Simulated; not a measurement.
A 5-atom cell of KCdF₃ (Pm-3m) from a materials database, relaxed with r2SCAN, was run in a PAW code under altered settings. All numbers are computed, without spin polarisation but where a row says otherwise.

```
CELL_PARAMETERS angstrom
4.38568 0.00000 0.00000
0.00000 4.38568 0.00000
0.00000 0.00000 4.38568
ATOMIC_POSITIONS crystal
K 0.00000 0.00000 0.00000
Cd 0.50000 0.50000 0.50000
F 0.00000 0.50000 0.50000
F 0.50000 0.00000 0.50000
F 0.50000 0.50000 0.00000
```

The base run's other keys:
```yaml
kpoints:
  mp_grid: { grid: [4, 4, 4] }
hamiltonian:
  xc: r2scan
scf:
  occupations: { method: fixed }
  n_extra_bands: 5
```

It takes 7 iterations with 2103 plane waves at 500 eV and 10 k points, and leaves a mean stress of 0.00 GPa. The gap over this mesh is 3.836 eV. It ran on 4 threads of Intel(R) Xeon(R) Processor @ 2.50GHz (Skylake/Cascade Lake), on a shared host.

Outcomes, with energy and stress as changes against the base:

| setting | outcome | ΔF (meV/atom) | Δ mean stress (GPa) | gap on the mesh (eV) | iterations | wall time |
| --- | --- | --- | --- | --- | --- | --- |
| scf.n_extra_bands: 24 | converged | 0.0 | 0.00 | 3.836 | 6 | 3.4 s |
| hamiltonian.pseudopotentials: nc (cutoff then 1306 eV) | converged | – | -0.17 | 3.889 | 8 | 11 s |
| scf.occupations: gaussian 0.001 | converged | 0.0 | 0.00 | 3.836 | 7 | 2.8 s |
| scf.n_extra_bands: 1 | converged | 0.0 | 0.00 | 3.836 | 7 | 2.8 s |
| accuracy: low | converged | 0.0 | 0.00 | 3.836 | 7 | 2.4 s |
| accuracy: high | converged | 0.0 | 0.00 | 3.836 | 9 | 3.9 s |
| scf.occupations: fermi_dirac 0.5 | converged | -1.2 | +0.04 | 3.839 | 7 | 2.7 s |
| scf.eigensolver.kind: dense | cut off | – | – | – | 3 | 65 s |
| basis.ecutwfc: 300 | converged, warned | +392 | -0.15 | 3.842 | 7 | 1.8 s |
| hamiltonian.dispersion: d4 | converged | -43 | -0.39 | 3.836 | 7 | 2.6 s |
| basis.ecutwfc: 40 | converged, warned | +513883 | -2522.08 | none | 10 | 1.1 s |

A dash marks a value that wasn't obtained or can't be compared. «Cut off» means the job's short time limit, which needn't be the setting's fault. Stress is positive in compression. The base took 3.7 s.

- hamiltonian.pseudopotentials: nc. Another set of potentials replaces the default one; the cutoff becomes 1306 eV and the cell holds 50 electrons (base 50). The mean stress moves by -0.17 GPa and the gap on the mesh by +0.053 eV (to 3.889). Totals and absolute levels hang on the potentials; gap and stress can be compared.
- scf.eigensolver.kind: dense. The run had no result when its short time limit came, after 3 iterations (the base needs 7). Error: SIGTERM received: cancelled by the caller after 3 completed SCF iterations
- basis.ecutwfc: 300. 1021 plane waves in place of 2103. The free energy moves by +392 meV an atom, the mean stress by -0.15 GPa and the gap on the mesh by +0.006 eV (to 3.842). The basis is too small: these are errors of the cutoff. Warned: cutoff below recommended.
- hamiltonian.dispersion: d4. The free energy moves by -43 meV an atom, the mean stress by -0.39 GPa and the gap on the mesh by 0.000 eV (to 3.836). D4, pair terms with charge-dependent coefficients and a three-body term, adds to energy, forces and stress after the SCF and leaves the bands alone.
- basis.ecutwfc: 40. 57 plane waves in place of 2103. The free energy moves by +513883 meV an atom and the mean stress by -2522.08 GPa. The basis is too small: these are errors of the cutoff. Warned: band overlap at count, cutoff below recommended, metallic iterate, unresolved pair at count.

Within 1 meV an atom, 0.1 GPa and 0.005 eV of the base stay: scf.n_extra_bands: 24; scf.occupations: gaussian 0.001; scf.n_extra_bands: 1; accuracy: low; accuracy: high.

Spin-orbit coupling is left out.
